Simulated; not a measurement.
Crystal: ZrO2.

```
Zr O
1.0
     7.66609    0.00000    0.00000
     0.00000    3.44779    0.00000
     0.00000    0.00000    5.42584
Zr O
4 8
Cartesian
  1.2999 2.5858 4.6448
  5.1330 2.5858 3.4940
  2.5331 0.8619 1.9318
  6.3662 0.8619 0.7811
  6.8230 2.5858 4.8374
  4.9321 0.8619 4.7153
  1.0990 0.8619 3.4234
  2.9899 2.5858 3.3013
  4.6762 0.8619 2.1245
  6.5671 2.5858 2.0024
  2.7340 2.5858 0.7105
  0.8431 0.8619 0.5884
```

Measurements of this composition are mostly on another form, of space group No. 14.

* Program: an electronic-structure code
* Task: relaxation of cell and atoms
* Functional: BLYP
* Potentials or basis: built-in PAW
* Cutoff: 420 eV (not typed: the program's choice for these potentials)
* k mesh: 4 × 8 × 5
* Occupations: fermi-dirac, width 0.05 eV
* Spin: no spin polarisation

At the start: volume 11.95 Å³/atom.

Question: How do energy, volume and symmetry change on relaxing?

Answer: It ends after 11 steps and the volume is 12.57 Å³/atom (+5.2 %); space group Pnma (No. 62, to 0.05 Å).

The path:
```tsv
step	energy change (eV)	largest force (eV/Å)	volume (Å³)
1	0.0000	0.2261	143.41
2	-0.1197	0.1632	152.26
3	-0.1469	0.0732	150.30
4	-0.1494	0.0497	150.12
5	-0.1491	0.0109	150.33
6	-0.1931	0.0111	150.33
7	-0.1913	0.0281	150.80
8	-0.1916	0.0113	150.79
9	-0.1937	0.0113	150.79
10	-0.1936	0.0004	150.81
11	-0.1937	0.0004	150.81
```

Final structure:
```cif
data_structure
_symmetry_space_group_name_H-M 'P 1'
_symmetry_Int_Tables_number 1
_cell_length_a 7.8010
_cell_length_b 3.5090
_cell_length_c 5.5093
_cell_angle_alpha 90.000
_cell_angle_beta 90.000
_cell_angle_gamma 90.000
_cell_volume 150.81
loop_
_atom_site_label
_atom_site_type_symbol
_atom_site_fract_x
_atom_site_fract_y
_atom_site_fract_z
_atom_site_occupancy
Zr1 Zr 0.16956 0.75000 0.85874 1
Zr2 Zr 0.66956 0.75000 0.64126 1
Zr3 Zr 0.33044 0.25000 0.35874 1
Zr4 Zr 0.83044 0.25000 0.14126 1
O1 O 0.89170 0.75000 0.88868 1
O2 O 0.64805 0.25000 0.86434 1
O3 O 0.14805 0.25000 0.63566 1
O4 O 0.39170 0.75000 0.61132 1
O5 O 0.60830 0.25000 0.38868 1
O6 O 0.85195 0.75000 0.36434 1
O7 O 0.35195 0.75000 0.13566 1
O8 O 0.10830 0.25000 0.11132 1
```

Caveat: the plane-wave basis is chosen anew once the cell has moved, so the energies of steps on either side of that aren't comparable; the pressure holds a Pulay correction of +0.8 GPa for the finite cutoff; the PAW data sets come from PBE, with cores solved anew for the run's functional, which leaves a small shift of forces and pressure.

Cost: the BLYP cell relaxation behind this (12 atoms in its input) took 88 s of wall time on 4 threads of Arm Neoverse V2, with a peak memory of 0.66 GiB. The command was `dft run input.yaml --threads 4 --pin off --max-ram 11264MiB --backend cpu --events-out ev --progress --plain --runs-dir out`. The host was shared, and the program was a development build.
